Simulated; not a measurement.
Runs of the program on SiTe2. The structure is trigonal, space group P-3m1 (No. 164). The conventional cell has a = 3.800 Å, b = 3.800 Å, c = 7.079 Å, α = 90.00°, β = 90.00°, γ = 120.00°. Te (site symmetry 3m) has 3 Si at 2.72 Å as nearest neighbours. Around Si (site symmetry -3m) lie 6 Te at 2.72 Å. The cell comes from a database or a generator and needn't be the stable form of this composition.

```tsv
share of exact exchange	gap on the mesh (eV)	pressure (GPa)	largest force (eV/Å)
0.5	-	-2.6	0.85
0.4	none	(a)	(b)
0.3	none	-1.1	0.30
0.25	none	-0.7	0.24
```

Alike in all rows: task single point; level HSE06 form with a typed share of exact exchange; potentials or basis built-in PAW; no spin polarisation; cell as given; k mesh 4 × 4 × 2; cutoff (eV) 420; smearing fermi-dirac 0.05 eV; the mesh is coarse, so values aren't converged.

Question: Estimate the missing entries.

Answer: (a) -1.8; (b) 0.44.

Caveats: all runs use coarse meshes; the PAW data sets come from PBE, with cores solved anew for the run's functional, which leaves a small shift of forces and pressure; the thresholds are loose for stress.

A k mesh can miss the band edges, and the runs leave out spin-orbit coupling on Te.

A gap of «none» marks a metal or a gap under the smearing width.

Timing: 4 timed runs behind this (inputs of 3 atoms) took 11 to 14 s of wall time each, on 2 threads of Arm Neoverse V2. Launch command: `dft run input.yaml --threads 2 --pin off --max-ram 5632MiB --backend cpu --events-out ev --progress --plain --runs-dir out`. The hosts were shared, and the program was a development build.
